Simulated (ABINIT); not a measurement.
Input of an ABINIT 10.8.3 (patched build) run:

run.abi

```
# Pseudopotentials
pp_dirpath "./"
pseudos "Ir.LDA_PW-JTH.xml, Ba.LDA_PW-JTH.xml, O.LDA_PW-JTH.xml"

# Structure
acell 13.7923509236 13.7923509236 13.7923509236
rprim
    -0.2762913791     0.2762913791     0.9205032035
     0.2762913791    -0.2762913791     0.9205032035
     0.2762913791     0.2762913791    -0.9205032035
ntypat 3
znucl 77 56 8
natom 7
typat 1 2 2 3 3 3 3
xred
     0.0000000000     0.0000000000     0.0000000000
     0.6450931200     0.6450931200     0.0000000000
     0.3549068800     0.3549068800     0.0000000000
     0.0000000000     0.5000000000     0.5000000000
     0.8457941600     0.8457941600     0.0000000000
     0.1542058400     0.1542058400     0.0000000000
     0.5000000000     0.0000000000     0.5000000000

# Plane-wave basis
ecut 23.0
pawecutdg 45.0

# k points
kptopt 1
ngkpt 5 5 5
nshiftk 1
shiftk 0.0 0.0 0.0

# Exchange and correlation
ixc 7

# Bands and occupations
nband 36
occopt 3
tsmear 0.05 eV

# SCF cycle
nstep 100
tolvrs 1.0e-9

# Output
iomode 3
prtwf 0
prtden 0
prteig 0
prtebands 0
```

Potentials or basis: JTH PAW LDA v2.0.

Run with:

```sh
$ abinit run.abi > log 2>&1
```

Problem. What does it give for the pressure?

Solution. -8.5 GPa.

Problem. Estimate the largest force.

Solution. 0.449 eV/Å.

Problem. Estimate the band gap on the k mesh.

Solution. None (metal or under the smearing width).

Stress tensor (GPa, compression positive):
```
-8.19  0.00  0.00
 0.00 -8.19  0.00
 0.00  0.00 -8.98
```

Caveat: the k mesh is coarse (spacing up to 0.44 Å⁻¹), so the values aren't converged; this set's barium file shifts pressures by 1.5 GPa and gaps by 0.1 eV against other sets; an odd number of electrons without spin polarisation forces a metal; a magnetic or distorted state may lie lower; the atomic spheres overlap. The run has no spin-orbit coupling, so splittings on Ba, Ir are missing.

Timing: the LDA single point behind this (7 atoms in its input) needed 4 min of wall time on one thread of Arm Neoverse V2. The host was shared with other jobs.
